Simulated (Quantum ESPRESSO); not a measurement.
**TiAs under changes of volume**

One of the cells (17.663 Å³/atom); the others are scaled copies at fixed shape and fractional positions:

```xyz
4
Lattice="3.6802 0.0000 0.0000 -1.8401 3.1871 0.0000 0.0000 0.0000 6.0237" Properties=species:S:1:pos:R:3 pbc="T T T"
As    0.0000    2.1248    1.5059
As    1.8401    1.0624    4.5178
Ti    0.0000    0.0000    0.0000
Ti    0.0000    0.0000    3.0118
```

The cell is a database's computed one.

- Program: Quantum ESPRESSO 7.5
- Functional: PBEsol
- Potentials or basis: GBRV 1.5 PBEsol
- Cutoff: 612 eV
- Density cutoff: 4898 eV
- k mesh: 8 × 8 × 5
- Occupations: fermi-dirac, width 0.05 eV
- Spin: no spin polarisation

```tsv
volume (Å³/atom)	energy over the lowest point (meV/atom)	pressure (GPa)
16.603	9.12	5.1
16.957	?	?
17.310	0.00	-0.7
17.663	4.33	-3.2
18.017	13.79	-5.4
18.370	27.85	-7.3
18.723	46.02	-9.1
```

Problem. What does the run at 16.957 Å³/atom give?

Solution. Energy over the lowest point 1.38 meV/atom; pressure 2.0 GPa.

Worked out: A Birch-Murnaghan fit of order 3 (a polynomial in V^(-2/3)) to the other rows has its minimum at 17.21 Å³/atom with B0 = V·E''(V) = 130 GPa and B' = 4.2 at fixed shape and positions, which overstates the stiffness. It gives 1.37 meV/atom at 16.957 Å³/atom, against the run's 1.38, and -dE/dV = 2.0 GPa, against 2.0.

Energies are extrapolated to zero smearing.

Run times: 7 timed runs behind this (PBEsol single point; inputs of 4 atoms) needed 23 to 27 s of wall time each (median 25 s), on 2 MPI ranks of Arm Neoverse V1. Launch command: `OMP_NUM_THREADS=1 mpirun -n 2 pw.x -nk 2 -in pw.in > pw.out`. The hosts were shared with other jobs, which can slow a run.
